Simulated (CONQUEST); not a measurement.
# Be2C (P1) in CONQUEST: convergence with k mesh

Aim: find how far k mesh must go before the results for Be2C settle, at PBE. This setting moves, with any that are tied to it; all else stays.

Program: CONQUEST 1.3. These are calculated values, not measurements. Logs are shortened: lines on timing, memory, paths and dates and some standing lists are left out, and cuts for length are marked.

### 1 The cell of the first run

The typed cell holds 6 atoms: a = 3.062 Å, b = 3.062 Å, c = 4.330 Å, α = 90.00°, β = 90.00°, γ = 90.00°.

The cell isn't the ideal one: atoms moved at random.

### 2 With k mesh 2 × 2 × 1

File Conquest_input:

```
IO.Title Be2C
IO.Coordinates coords.dat
IO.FractionalAtomicCoords T
IO.Iprint 2
IO.Iprint_init 1
General.NumberOfSpecies 2
General.PseudopotentialType hamann
AtomMove.TypeOfRun static
AtomMove.FullStress T
Grid.GridCutoff 120
DM.SolutionMethod diagon
Diag.MPMesh T
Diag.GammaCentred T
Diag.MPMeshX 2
Diag.MPMeshY 2
Diag.MPMeshZ 1
Diag.kT 0.00183747
minE.SCTolerance 1e-6
SC.MaxIters 100
IO.AtomChargeOutput T
%block ChemicalSpeciesLabel
1 12.010 C
2 9.010 Be
%endblock
```

File coords.dat:

```
    5.7859112220     0.0000000000     0.0000000000
    0.0000000000     5.7859112220     0.0000000000
    0.0000000000     0.0000000000     8.1825141196
6
  0.4793320000   0.4739390000   0.5054180000 1 T T T
  0.9793320000   0.9739390000   0.0054180000 1 T T T
  0.0142775000   0.4738325000   0.2498765000 2 T T T
  0.5142775000   0.9738325000   0.7498765000 2 T T T
  0.4882640000   0.0059730000   0.2473390000 2 T T T
  0.9882640000   0.5059730000   0.7473390000 2 T T T
```

Potentials or basis: PseudoDojo NC PBE, DZP, grid cutoff 120 Ha.

On the command line:

```
$ OMP_NUM_THREADS=1 Conquest
```

The log of the run:

```text
Simulation cell dimensions:     5.7859 a0 x     5.7859 a0 x     8.1825 a0

      Atomic coordinates (a0)
         Atom         X         Y         Z  Species
            1    2.7734    2.7422    4.1356        1
            2    5.6663    5.6351    0.0443        1
            3    0.0826    2.7416    2.0446        2
            4    2.9756    5.6345    6.1359        2
            5    2.8251    0.0346    2.0239        2
            6    5.7180    2.9275    6.1151        2

         Monkhorst-Pack mesh:   2 x   2 x   1 gamma-centred
        This calculation includes non-local pseudopotentials,
         with a maximum core radius of      8.12093677

    Job title: Be2C
    Job to be run: static calculation

[... 5 lines left out ...]
      Using Fermi-Dirac smearing

    Integration grid size:     32 x   32 x   48

    Integration grid spacing:  0.181 a0 x 0.181 a0 x 0.170 a0

    Number of species:  2
    --------------------------------------------------------
    |   #  mass (au)  Charge (e)  SF Rad (a0)  NSF  Label  |
    --------------------------------------------------------
    |   1     12.010       4.000        6.509   13  C      |
    |   2      9.010       4.000        8.317    6  Be     |
    --------------------------------------------------------
          SCF tolerance:                 0.00000100
          SCF iterations:               100

    The functional used will be GGA PBE96

           radial cut-off to be used is taken to be max PAO cut-off radius for this species:    6.247137

           greatest ang. mom. for making density from PAOs:  2

           radial cut-off to be used is taken to be max PAO cut-off radius for this species:    8.120937

           greatest ang. mom. for making density from PAOs:  1
    Minimum blocs/proc is      768. Maximum blocs/proc is      768
[... 21 lines left out ...]
          GroundState Energy (E-(1/2)TS)   :       -67.773213977239138 Ha
          Free Energy (E-TS)               :       -67.773224903143515 Ha
          DFT Total Energy                 :       -67.773184809253394 Ha
          Total number of electrons        :        23.999998660189657
    PulayMixSC: Pulay iteration     3 residual:              0.11445E-02
          Harris-Foulkes Energy            :       -67.773203731954951 Ha
          GroundState Energy (E-(1/2)TS)   :       -67.773212567186590 Ha
[... 7 lines left out ...]
          DFT Total Energy                 :       -67.773202070554419 Ha
          Total number of electrons        :        23.999995002448074
    PulayMixSC: Pulay iteration     5 residual:              0.12378E-04
          Harris-Foulkes Energy            :       -67.773203037126706 Ha
          GroundState Energy (E-(1/2)TS)   :       -67.773211825857217 Ha
          Free Energy (E-TS)               :       -67.773220614587729 Ha
          DFT Total Energy                 :       -67.773203034485803 Ha
          Total number of electrons        :        23.999993931932732
    PulayMixSC: Pulay iteration     6 residual:              0.34353E-05
          Harris-Foulkes Energy            :       -67.773203194746742 Ha
          GroundState Energy (E-(1/2)TS)   :       -67.773211987450324 Ha
          Free Energy (E-TS)               :       -67.773220780153892 Ha
          DFT Total Energy                 :       -67.773203194595027 Ha
          Total number of electrons        :        23.999995667448850
    PulayMixSC: Pulay iteration     7 residual:              0.29132E-06
    PulayMixSC: Reached SCF tolerance of  0.29132E-06 after      7 iterations
      | Number of electrons      =        23.999996
      |* band energy as 2Tr[K.H] =       -41.040119008956687 Ha
      |  screened ion-ion energy =       -29.758861575899026 Ha
      |  Ha correction           =        -0.267420751329457 Ha
      |  XC correction           =         3.293196998041651 Ha
      | GS Energy as E-(1/2)TS   =       -67.773211987450324 Ha
      | Free Energy as E-TS      =       -67.773220780153892 Ha
      |* Harris-Foulkes energy   =       -67.773203194746742 Ha
      |* DFT total energy        =       -67.773203194595027 Ha
      |  estimated accuracy      =        -0.000000000151715 Ha

    force: Forces on atoms (Ha/a0)
    force:  Atom   X              Y              Z
    force:     1   0.0055076245   0.0027892102   0.0065161426
    force:     2   0.0055076245   0.0027892102   0.0065161426
    force:     3  -0.0168880093   0.0108165304  -0.0053066290
    force:     4  -0.0168880093   0.0108165304  -0.0053066290
    force:     5   0.0116213617  -0.0207831256  -0.0019654072
    force:     6   0.0116213617  -0.0207831256  -0.0019654072

    force: Maximum force :        0.02078313(Ha/a0) on atom         6 in y direction
    force: Force Residual:        0.01898941 Ha/a0
    force: Total stress:         -8.96690205     1.20320342     0.65710319 GPa
                             1.20320342    -6.91811359     0.30316907
                             0.65710319     0.30316907   -14.95408003
    force: Average pressure:     10.27969856 GPa

    force: Finished force
    get_E_and_F: Change in energy during last step of electronic optimisation: -0.15762E-06

    BIBLIOGRAPHY: Please consider citing the following references in the conquest.bib file

    CONQUEST:         Bowler2002pt, Miyazaki2004, Nakata2020
    Basis:            Bowler2019
    DM:               Bowler:2006xr
    Pseudopotentials: Hamann2013, Bowler2019
    XC functional:    Perdew1996
```

Run time: 28 s. Hardware: 1 thread of Intel Xeon 6975P-C (Granite Rapids), shared host; peak memory 0.64 GiB.

Results:

* Free energy: -1844.2033 eV
* Pressure: 10.3 GPa
* Band gap on the k mesh: 0.71 eV
* Mulliken charges: C -0.50; Be +0.25 e

### 3 With k mesh 2 × 2 × 2

Conquest_input, as its differences from that of step 2:

```diff
@@ -15,3 +15,3 @@
 Diag.MPMeshY 2
-Diag.MPMeshZ 1
+Diag.MPMeshZ 2
 Diag.kT 0.00183747
```

coords.dat is that of step 2.

Potentials or basis: PseudoDojo NC PBE, DZP, grid cutoff 120 Ha.

On the command line:

```
$ OMP_NUM_THREADS=1 Conquest
```

It took 29 s on 1 thread of Intel Xeon 6975P-C (Granite Rapids), shared host; peak memory 0.65 GiB.

Results:

- Free energy: -1844.4710 eV
- Pressure: 11.3 GPa
- Band gap on the k mesh: 0.70 eV
- Mulliken charges: C -0.58; Be +0.29 e

### 4 With k mesh 3 × 3 × 2

Conquest_input, as its differences from that of step 3:

```diff
@@ -13,4 +13,4 @@
 Diag.GammaCentred T
-Diag.MPMeshX 2
-Diag.MPMeshY 2
+Diag.MPMeshX 3
+Diag.MPMeshY 3
 Diag.MPMeshZ 2
```

coords.dat is that of step 3.

On the command line:

```
$ OMP_NUM_THREADS=1 Conquest
```

Wall time 31 s (1 thread of Intel Xeon 6975P-C (Granite Rapids), shared host); peak memory 0.65 GiB.

Results:

```
Free energy            : -1845.9761 eV
Pressure               : 7.0 GPa
Band gap on the k mesh : 0.84 eV
Mulliken charges       : C -0.57; Be +0.29 e
```

### 5 With k mesh 4 × 4 × 3

Conquest_input, as its differences from that of step 4:

```diff
@@ -13,5 +13,5 @@
 Diag.GammaCentred T
-Diag.MPMeshX 3
-Diag.MPMeshY 3
-Diag.MPMeshZ 2
+Diag.MPMeshX 4
+Diag.MPMeshY 4
+Diag.MPMeshZ 3
 Diag.kT 0.00183747
```

coords.dat is that of step 4.

On the command line:

```
$ OMP_NUM_THREADS=1 Conquest
```

Run time: 41 s. Hardware: 1 thread of Intel Xeon 6975P-C (Granite Rapids), shared host; peak memory 0.65 GiB.

Results:

```yaml
Free_energy: -1846.2759 eV
Pressure: 6.0 GPa
Band_gap_on_the_k_mesh: 0.88 eV
Mulliken_charges: C -0.61; Be +0.30 e
```

### 6 With k mesh 5 × 5 × 4

Conquest_input, as its differences from that of step 5:

```diff
@@ -13,5 +13,5 @@
 Diag.GammaCentred T
-Diag.MPMeshX 4
-Diag.MPMeshY 4
-Diag.MPMeshZ 3
+Diag.MPMeshX 5
+Diag.MPMeshY 5
+Diag.MPMeshZ 4
 Diag.kT 0.00183747
```

coords.dat is that of step 5.

Potentials or basis: PseudoDojo NC PBE, DZP, grid cutoff 120 Ha.

On the command line:

```
$ OMP_NUM_THREADS=1 Conquest
```

Wall time 41 s (1 thread of Intel Xeon 6975P-C (Granite Rapids), shared host); peak memory 0.65 GiB.

The run converged. Its results:

```
Free energy            : -1846.3301 eV
Pressure               : 6.0 GPa
Band gap on the k mesh : 0.89 eV
Mulliken charges       : C -0.61; Be +0.31 e
```

### 7 With k mesh 6 × 6 × 5

Conquest_input, as its differences from that of step 6:

```diff
@@ -13,5 +13,5 @@
 Diag.GammaCentred T
-Diag.MPMeshX 5
-Diag.MPMeshY 5
-Diag.MPMeshZ 4
+Diag.MPMeshX 6
+Diag.MPMeshY 6
+Diag.MPMeshZ 5
 Diag.kT 0.00183747
```

coords.dat is that of step 6.

On the command line:

```
$ OMP_NUM_THREADS=1 Conquest
```

Run time: 53 s. Hardware: 1 thread of Intel Xeon 6975P-C (Granite Rapids), shared host; peak memory 0.65 GiB.

Results (log left out):

```
Free energy            : -1846.3434 eV
Pressure               : 6.0 GPa
Band gap on the k mesh : 0.89 eV
Mulliken charges       : C -0.61; Be +0.31 e
```

### 8 With k mesh 7 × 7 × 5

Conquest_input, as its differences from that of step 7:

```diff
@@ -13,4 +13,4 @@
 Diag.GammaCentred T
-Diag.MPMeshX 6
-Diag.MPMeshY 6
+Diag.MPMeshX 7
+Diag.MPMeshY 7
 Diag.MPMeshZ 5
```

coords.dat is that of step 7.

On the command line:

```
$ OMP_NUM_THREADS=1 Conquest
```

Wall time 56 s (1 thread of Intel Xeon 6975P-C (Granite Rapids), shared host); peak memory 0.65 GiB.

Results (log left out):

```yaml
Free_energy: -1846.3466 eV
Pressure: 6.0 GPa
Band_gap_on_the_k_mesh: 0.89 eV
Mulliken_charges: C -0.61; Be +0.31 e
```

### 9 With k mesh 9 × 9 × 6

Conquest_input, as its differences from that of step 8:

```diff
@@ -13,5 +13,5 @@
 Diag.GammaCentred T
-Diag.MPMeshX 7
-Diag.MPMeshY 7
-Diag.MPMeshZ 5
+Diag.MPMeshX 9
+Diag.MPMeshY 9
+Diag.MPMeshZ 6
 Diag.kT 0.00183747
```

coords.dat is that of step 8.

Potentials or basis: PseudoDojo NC PBE, DZP, grid cutoff 120 Ha.

On the command line:

```
$ OMP_NUM_THREADS=1 Conquest
```

It took 96 s on 1 thread of Intel Xeon 6975P-C (Granite Rapids), shared host; peak memory 0.65 GiB.

It converged, with:

- Free energy: -1846.3481 eV
- Pressure: 6.0 GPa
- Band gap on the k mesh: 0.89 eV
- Mulliken charges: C -0.61; Be +0.31 e

### 10 With k mesh 11 × 11 × 8

Conquest_input, as its differences from that of step 9:

```diff
@@ -13,5 +13,5 @@
 Diag.GammaCentred T
-Diag.MPMeshX 9
-Diag.MPMeshY 9
-Diag.MPMeshZ 6
+Diag.MPMeshX 11
+Diag.MPMeshY 11
+Diag.MPMeshZ 8
 Diag.kT 0.00183747
```

coords.dat is that of step 9.

On the command line:

```
$ OMP_NUM_THREADS=1 Conquest
```

It took 2.5 min on 1 thread of Intel Xeon 6975P-C (Granite Rapids), shared host; peak memory 0.65 GiB.

Results (log left out):

```
Free energy            : -1846.3484 eV
Pressure               : 6.0 GPa
Band gap on the k mesh : 0.89 eV
Mulliken charges       : C -0.62; Be +0.31 e
```

### 11 With k mesh 13 × 13 × 9

Conquest_input, as its differences from that of step 10:

```diff
@@ -13,5 +13,5 @@
 Diag.GammaCentred T
-Diag.MPMeshX 11
-Diag.MPMeshY 11
-Diag.MPMeshZ 8
+Diag.MPMeshX 13
+Diag.MPMeshY 13
+Diag.MPMeshZ 9
 Diag.kT 0.00183747
```

coords.dat is that of step 10.

On the command line:

```
$ OMP_NUM_THREADS=1 Conquest
```

It took 3.5 min on 1 thread of Intel Xeon 6975P-C (Granite Rapids), shared host; peak memory 0.65 GiB.

The run converged. Its results:

* Free energy: -1846.3484 eV
* Pressure: 6.0 GPa
* Band gap on the k mesh: 0.89 eV
* Mulliken charges: C -0.62; Be +0.31 e

### 12 Result

| k mesh | energy less the tightest run, at zero smearing (meV/atom) | pressure (GPa) | gap on the mesh (eV) | SCF cycles | CPU time (s) | peak memory (GiB) |
| --- | --- | --- | --- | --- | --- | --- |
| 2 × 2 × 1 | 357.55 | 10.28 | 0.714 | 7 | 28 | 0.64 |
| 2 × 2 × 2 | 312.91 | 11.28 | 0.697 | 7 | 29 | 0.65 |
| 3 × 3 × 2 | 62.06 | 7.01 | 0.838 | 7 | 31 | 0.65 |
| 4 × 4 × 3 | 12.09 | 6.02 | 0.878 | 7 | 41 | 0.65 |
| 5 × 5 × 4 | 3.05 | 6.00 | 0.886 | 7 | 41 | 0.65 |
| 6 × 6 × 5 | 0.83 | 5.97 | 0.889 | 7 | 53 | 0.65 |
| 7 × 7 × 5 | 0.29 | 5.97 | 0.889 | 7 | 56 | 0.65 |
| 9 × 9 × 6 | 0.04 | 5.97 | 0.890 | 7 | 95 | 0.65 |
| 11 × 11 × 8 | 0.00 | 5.97 | 0.890 | 7 | 150 | 0.65 |
| 13 × 13 × 9 | 0.00 | 5.97 | 0.890 | 7 | 210 | 0.65 |

Against the tightest run, the energy stays within 1 meV/atom from 6 × 6 × 5 on; the pressure stays within 0.1 GPa from 4 × 4 × 3 on; the gap on the mesh stays within 0.01 eV from 5 × 5 × 4 on. Meshes of other sizes hit other points, so gaps and Fermi surfaces needn't settle smoothly. The tightest run that finished is the yardstick and may itself not be fully converged.

Caveats: the real-space grid is too coarse here: the forces don't sum to zero and aren't listed, and the energy moves when atoms move against the grid; an odd mesh through Γ misses points on the zone boundary, where band edges often lie; the basis of atomic orbitals isn't converged, which shifts pressures, moduli and gaps.
